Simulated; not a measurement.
**TaCuN2 under changes of volume**

One of the cells (12.377 Å³/atom); the others are scaled copies at fixed shape and fractional positions:

```
CELL_PARAMETERS angstrom
1.56800 0.90529 5.81267
-1.56800 0.90529 5.81267
0.00000 -1.81057 5.81267
ATOMIC_POSITIONS crystal
Ta 0.50000 0.50000 0.50000
Cu 0.00000 0.00000 0.00000
N 0.88100 0.88100 0.88100
N 0.11900 0.11900 0.11900
```

| Quantity | Value |
| --- | --- |
| Program | unnamed code |
| Functional | PBEsol |
| Potentials or basis | all-electron LAPW, scalar-relativistic |
| Cutoff | 449 eV (chosen from the basis error) |
| Basis error allowed | 0.001 eV/atom |
| k mesh | 10 × 10 × 10 |
| Occupations | fermi-dirac, width 0.05 eV |
| Spin | no spin polarisation |

```csv
volume (Å³/atom),energy over the lowest point (meV/atom),pressure (GPa),gap on the mesh (eV),largest force (eV/Å)
11.634,167.69,36.1,0.92,7.790
11.881,?,?,?,?
12.129,77.04,23.0,0.93,6.825
12.377,46.00,17.3,0.94,6.382
12.624,23.31,12.2,0.94,5.964
12.872,8.21,7.5,0.94,5.570
13.119,0.00,3.2,0.94,5.196
```

Problem. What does the run at 11.881 Å³/atom give?

Solution. Energy over the lowest point 117.29 meV/atom; pressure 29.2 GPa; gap on the mesh 0.93 eV; largest force 7.293 eV/Å.

Worked out: A Birch-Murnaghan fit of order 3 (a polynomial in V^(-2/3)) to the other rows has its minimum at 13.32 Å³/atom, just outside them, with B0 = V·E''(V) = 201 GPa and B' = 4.1 at fixed shape and positions, which overstates the stiffness. It gives 117.39 meV/atom at 11.881 Å³/atom, against the run's 117.29, and -dE/dV = 29.2 GPa, against 29.2. A straight line through the other rows of the gap, of slope 0.173 eV per unit of ln V, gives 0.93 eV, against the run's 0.93.

Energies are extrapolated to zero smearing.

Caveats: spin-orbit coupling is left out, which moves the levels of the heavy elements; forces of over 1 eV/Å show positions far from the minimum, so gaps and moduli don't describe the material at rest.

A mesh can miss the band edges.

Time and hardware: 7 timed runs behind this (PBEsol single point; inputs of 4 atoms) needed 78 to 82 s of wall time each (median 82 s), on 2 threads of Arm Neoverse V2. Launch command: `dft run input.yaml --threads 2 --pin off --max-ram 8192MiB --backend cpu --events-out ev --progress --plain --runs-dir out`. The hosts were shared, and the program was a development build.
